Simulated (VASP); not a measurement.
## MgCd in VASP: the effect of target pressure

The system is MgCd.

```xyz
2
Lattice="1.6125 0.9310 4.8171 -1.6125 0.9310 4.8171 0.0000 -1.8619 4.8171" Properties=species:S:1:pos:R:3 pbc="T T T"
Cd    0.0000    0.0000    0.0000
Mg    0.0000    0.0000    7.2257
```

The cell comes from a database or a generator and needn't be the stable form of this composition.

Alike in all runs:

| Item | Value |
| --- | --- |
| Program | VASP 6.6.1 |
| Task | relaxation of cell and atoms |
| Functional | PBEsol |
| Potentials or basis | VASP PAW PBE potentials, release 64 (Cd, Mg) |
| Cutoff | 600 eV |
| k mesh | 10 × 10 × 10 |
| Occupations | fermi-dirac, width 0.05 eV |
| Spin | no spin polarisation |

Each run relaxes the cell or the atoms first.

```csv
target pressure,target pressure,relaxed volume (Å³/atom)
0 GPa,-,?
2 GPa,2 GPa,20.44
5 GPa,5 GPa,19.52
10 GPa,10 GPa,18.32
20 GPa,20 GPa,16.72
```

Q: What does the run with target pressure 0 GPa give?

A: Relaxed volume 21.24 Å³/atom.

Worked out: In Murnaghan's law V^(-B') rises as a straight line in P. The other rows fit best with B' = 4.0, V0 = 21.21 Å³/atom and B0 = 50 GPa, which gives 21.21 Å³/atom at 0 GPa, against the run's 21.24.

Caveats: the PAW data sets were made with another functional, which shifts forces and pressure a little; the cell is relaxed towards a set pressure, so the enthalpy falls and the energy may rise (some runs); the volume moved by over 15 % at a fixed basis, so the end points are rough (some runs).

Run times: 5 timed runs behind this (PBEsol cell relaxation; inputs of 2 atoms) took 5.5 to 12 min of wall time each (median 7.4 min), on one MPI rank of Intel Xeon Platinum 8488C (Sapphire Rapids). Launch command: `mpirun -np 1 vasp_std > vasp.out`. The hosts were shared, so the times are rough.
